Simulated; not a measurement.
Wanted: the native input for a run.

| Quantity | Value |
| --- | --- |
| Task | single point |
| Functional | PBE |
| Potentials or basis | built-in PAW |
| Cutoff | 420 eV (not typed: the program's choice for these potentials) |
| k mesh | 7 × 7 × 7 |
| Occupations | fermi-dirac, width 0.05 eV |
| Spin | no spin polarisation |

Crystal: CaMoO4 (powellite).

```
Mo Ca O
1.0
    -2.61180    2.61180    5.71425
     2.61180   -2.61180    5.71425
     2.61180    2.61180   -5.71425
Mo Ca O
2 2 8
Direct
  0.49968 0.49289 0.99106
  0.24710 0.74978 0.49768
  0.00320 0.99931 0.00100
  0.74511 0.23975 0.48918
  0.30497 0.42678 0.39759
  0.65228 0.56882 0.38397
  0.01741 0.91296 0.59933
  0.17952 0.26707 0.61204
  0.42971 0.82890 0.08413
  0.09778 0.68272 0.10771
  0.72731 0.33924 0.89669
  0.57823 0.98178 0.89373
```

The cell isn't the ideal one: atoms moved at random, drawn with an rms of 0.05 Å.

The input as run:

input.yaml

```yaml
crystal:
  lattice:
    - [-2.6118, 2.6118, 5.71425]
    - [2.6118, -2.6118, 5.71425]
    - [2.6118, 2.6118, -5.71425]
  atoms:
    - { symbol: Mo, position: [0.499683, 0.492891, -0.00894] }
    - { symbol: Mo, position: [0.247096, 0.749778, 0.497681] }
    - { symbol: Ca, position: [0.0032, -0.000691, 0.000997] }
    - { symbol: Ca, position: [0.745105, 0.239748, 0.48918] }
    - { symbol: O, position: [0.304968, 0.426777, 0.397594] }
    - { symbol: O, position: [0.652275, 0.568819, 0.383972] }
    - { symbol: O, position: [0.017415, 0.912962, 0.599332] }
    - { symbol: O, position: [0.179524, 0.267074, 0.612036] }
    - { symbol: O, position: [0.429714, 0.828904, 0.084125] }
    - { symbol: O, position: [0.097783, 0.682719, 0.107713] }
    - { symbol: O, position: [0.727312, 0.339239, 0.896691] }
    - { symbol: O, position: [0.578227, 0.981782, 0.893735] }
hamiltonian:
  xc: pbe
  pseudopotentials: { kind: paw }
kpoints:
  mp_grid: { grid: [7, 7, 7] }
scf:
  occupations: { method: fermi_dirac, width: 0.05 }
output:
  forces: true
  stress: true
  eigenvalues: true
  write_density: true
  write_potential: true
  elf: true
  volumetric_format: npy
```

Potentials or basis: built-in PAW.

The run is started by

```sh
$ dft run input.yaml --threads 4 --pin off --max-ram 11264MiB --backend cpu --events-out ev --progress --plain --runs-dir out
```

It gave:

```json
{"Pressure": "6.7 GPa", "Largest force": "3.004 eV/Å", "Band gap on the k mesh": "3.47 eV, direct"}
```

Caveat: odd divisions of the mesh miss points on the zone boundary, where band edges often lie, so the gap on the mesh can be too wide; the pressure holds a Pulay correction of +0.6 GPa for the finite cutoff.

Run time: 50 s on 4 threads of Arm Neoverse V2, with other jobs on the host, peak memory 1.3 GiB.
